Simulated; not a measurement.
# LuBi2ClO4: the band gap up the ladder of functionals

The task here is to estimate one member of a computed series from the others.

Program: an electronic-structure code. PAW datasets, plane waves. Spin-unpolarised throughout; all numbers are computed.

## Starting point

The cell was relaxed beforehand with r2SCAN+rVV10.

Space group P4/mmm (No. 123), tetragonal; conventional cell a = 3.817 Å, c = 8.844 Å, 16.11 Å³ an atom. Lu has 8 O at 2.33 Å; Bi has 4 O at 2.21 Å; Cl has 8 Bi at 3.33 Å and 8 O at 3.62 Å and 4 Cl at 3.82 Å; O has 2 Bi at 2.21 Å and 2 Lu at 2.33 Å.

The structure in full:

```cif
data_structure
_symmetry_space_group_name_H-M 'P 1'
_symmetry_Int_Tables_number 1
_cell_length_a 3.8174
_cell_length_b 3.8174
_cell_length_c 8.8435
_cell_angle_alpha 90.000
_cell_angle_beta 90.000
_cell_angle_gamma 90.000
_cell_volume 128.87
loop_
_atom_site_label
_atom_site_type_symbol
_atom_site_fract_x
_atom_site_fract_y
_atom_site_fract_z
_atom_site_occupancy
Lu1 Lu 0.00000 0.00000 0.00000 1
Bi1 Bi 0.50000 0.50000 0.72140 1
Bi2 Bi 0.50000 0.50000 0.27860 1
Cl1 Cl 0.00000 0.00000 0.50000 1
O1 O 0.50000 0.00000 0.84844 1
O2 O 0.00000 0.50000 0.84844 1
O3 O 0.50000 0.00000 0.15156 1
O4 O 0.00000 0.50000 0.15156 1
```

The first run:

input.yaml reads:

```yaml
crystal:
  lattice:
    - [3.8173748263, 0.0, 0.0]
    - [0.0, 3.8173748263, 0.0]
    - [0.0, 0.0, 8.8435387462]
  atoms:
    - { symbol: Lu, position: [0.0, 0.0, 0.0] }
    - { symbol: Bi, position: [0.5, 0.5, 0.7213972496] }
    - { symbol: Bi, position: [0.5, 0.5, 0.2786027504] }
    - { symbol: Cl, position: [0.0, 0.0, 0.5] }
    - { symbol: O, position: [0.5, 0.0, 0.8484371399] }
    - { symbol: O, position: [0.0, 0.5, 0.8484371399] }
    - { symbol: O, position: [0.5, 0.0, 0.1515628601] }
    - { symbol: O, position: [0.0, 0.5, 0.1515628601] }
kpoints:
  mp_grid: { grid: [6, 6, 4] }
  band_path:
    path:
      - [[0.0, 0.0, 0.0], [1.863434531855e-50, 0.5, 2.206058387355e-35], [0.5, 0.5, 4.055987384169e-34], [0.0, 0.0, 0.0], [1.297077040478e-51, 2.822481920008e-53, 0.5], [2.171549537645e-50, 0.5, 0.5], [0.5, 0.5, 0.5], [1.297077040478e-51, 2.822481920008e-53, 0.5]]
      - [[1.863434531855e-50, 0.5, 2.206058387355e-35], [2.171549537645e-50, 0.5, 0.5]]
      - [[0.5, 0.5, 4.055987384169e-34], [0.5, 0.5, 0.5]]
    npoints: 10
hamiltonian:
  xc: pbe
scf:
  occupations: { method: fermi_dirac, width: 0.02 }
  n_extra_bands: 6
output:
  forces: true
  stress: true
  eigenvalues: true
```

On the command line:

```sh
$ dft run input.yaml --threads 4 --pin off --max-ram 7372MiB --backend cpu --events-out ev --progress --plain --runs-dir out
```

Among the steps run: PBE bands along the symmetry lines; r2SCAN; HSE06 at the same geometry; PBE+SOC at the same geometry; PBE0 at the same geometry; LDA at the same geometry; DDH-PBE0; r2SCANh.

One of the session's tables, all rows but one given; the rest of the session is left out.

```
   level  gap (eV)
     PBE      1.32
  r2SCAN      1.79
   HSE06      2.45
 PBE+SOC      1.17
    PBE0         ?
     LDA      1.16
DDH-PBE0      2.66
 r2SCANh      2.53
```

**Question.** Estimate the row for PBE0.

As computed: gap (eV): 3.14. In the column «gap (eV)» it is the highest.

Meshes: PBE 6×6×4, r2SCAN 6×6×4, HSE06 4×4×2, PBE+SOC 6×6×4, PBE0 4×4×2, LDA 6×6×4, DDH-PBE0 4×4×2, r2SCANh 4×4×2

Against HSE06, PBE is short by 1.13 eV, at 54 % of it, and r2SCAN 73 %. PBE0 lies 0.68 eV above HSE06, which differs from it by screening the long-range exchange.

Limits of these values: Warnings in the runs' records: stress scf threshold loose, stress exchange threshold loose.

Run times: 8 timed runs behind this (inputs of 8 atoms) took 2.4 to 48 s of wall time each (median 27 s), on 4 threads of Intel Xeon 6975P-C (Granite Rapids). For example: LDA single point, 2.4 s; PBE band structure, 3.9 s; r2SCAN single point, 5 s; HSE06 single point, 36 s; PBE0 single point, 36 s; r2SCANh single point, 43 s. The times give a sense of scale, and aren't a controlled comparison. The hosts were shared, so the times are rough. The program was a development build.
